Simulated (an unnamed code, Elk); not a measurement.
## Deep levels in ZrRh

```
Zr Rh
1.0
     3.28272    0.00000    0.00000
     0.00000    3.28272    0.00000
     0.00000    0.00000    3.28272
Zr Rh
1 1
Direct
  0.50000 0.50000 0.50000
  0.00000 0.00000 0.00000
```

Atoms are numbered in the order listed.

The cell is the one relaxed in the Materials Project (mp-2808), not relaxed further here; entries there can be hypothetical.

Spin polarisation is left out, and whether a magnetic state lies lower isn't shown here.

These are results of DFT, PBE, all-electron APW+lo, Dirac cores, scalar-relativistic bands (Elk 11.2.3 with local patches), not measurements.

Settings: a Γ-centred 9×9×9 k mesh, Fermi–Dirac smearing of 0.0816 eV, R·Kmax = 8 on the mean sphere radius, lmax = 10, no spin polarisation; the unnamed code's LAPW agrees with Elk's plain run of this crystal in finding no gap (where the two part, Elk's levels and gaps are left out).

Levels are Kohn–Sham eigenvalues in eV below the Fermi level. Cores are solved by the Dirac equation on point nuclei, without Breit or QED terms; the bands are scalar-relativistic. These are initial-state values: measured binding energies are usually larger (except deep s levels of the heaviest atoms), while splittings and shifts carry over better.

Rh2 (sphere radius 2.48 bohr, 43.83 e inside): 1s 23023.1, 2s 3334.1, 2p1/2 3086.6, 2p3/2 2942.0, 3s 592.83, 3p1/2 495.99, 3p3/2 471.10, 3d3/2 299.72, 3d5/2 294.81

(1) List the core levels of Zr1.

(2) What are the spin–orbit splittings of the core shells of Zr1?

Shifts from these values (positive: deeper below the Fermi level) under changes of the run:

```csv
change,Zr1 1s (eV),Zr1 3d5/2 (eV),Rh2 1s (eV),Rh2 3d5/2 (eV)
functional revPBE,+0.95,+0.01,+1.03,-0.02
volume scaled by 0.98,-0.07,-0.07,+0.03,+0.04
volume scaled by 0.96,-0.15,-0.14,+0.07,+0.08
```

Answers

(1) 1s 17812.1, 2s 2463.1, 2p1/2 2254.2, 2p3/2 2168.3, 3s 399.24, 3p1/2 321.49, 3p3/2 307.82, 3d3/2 170.79, 3d5/2 168.29.

(2) 2p 85.9 eV, 3p 13.7 eV, 3d 2.5 eV.

Wall times with 2 atoms in the input: unnamed code, 15 s, on one thread of Arm Neoverse V1 (where recorded). Some hosts were shared, and the unnamed code was a development build.
